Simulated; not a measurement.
BeSe: convergence with basis error

Input of the first run (basis error 0.03 eV/atom); the others differ in this setting and in those tied to it:

input.yaml

```yaml
crystal:
  lattice:
    - [0.0, 2.535, 2.535]
    - [2.535, 0.0, 2.535]
    - [2.535, 2.535, 0.0]
  atoms:
    - { symbol: Se, position: [0.75, 0.75, 0.75] }
    - { symbol: Be, position: [0.0, 0.0, 0.0] }
kpoints:
  mp_grid: { grid: [9, 9, 9] }
scf:
  occupations: { method: fermi_dirac, width: 0.05 }
hamiltonian:
  xc: pbesol
  pseudopotentials: { kind: all_electron, lapw: { basis_error: 0.03 } }
output:
  forces: true
  stress: true
  eigenvalues: true
```

Potentials or basis: all-electron LAPW, scalar-relativistic.

Run with:

```sh
$ dft run input.yaml --threads 1 --pin off --max-ram 3072MiB --backend cpu --events-out ev --progress --plain --runs-dir out
```

Hardware: 1 thread of Intel(R) Xeon(R) Processor @ 2.50GHz (Skylake/Cascade Lake), with other jobs on the host.

**Question.** The values tried are 0.03 eV/atom, 0.01 eV/atom, 0.003 eV/atom, 0.001 eV/atom, 0.0003 eV/atom, 0.0001 eV/atom, loosest first. From which on does the pressure stay within 0.1 GPa of the tightest run that finished?

**Answer.** From 0.01 eV/atom on.

```csv
basis error,"energy less the tightest run, at zero smearing (meV/atom)",pressure (GPa),SCF cycles,CPU time (s),peak memory (GiB)
0.03 eV/atom,13.96,3.15,6,6.2,0.23
0.01 eV/atom,4.52,3.00,6,7.7,0.24
0.003 eV/atom,1.28,2.94,6,9.8,0.25
0.001 eV/atom,0.39,2.93,6,13,0.27
0.0003 eV/atom,0.08,2.92,6,17,0.3
0.0001 eV/atom,0.00,2.92,6,21,0.32
```

Against the tightest run, the energy stays within 1 meV/atom from 0.001 eV/atom on. The tightest run that finished is the yardstick and may itself not be fully converged.

Caveat, for the tightest run too: an odd mesh through Γ misses points on the zone boundary, where band edges often lie.
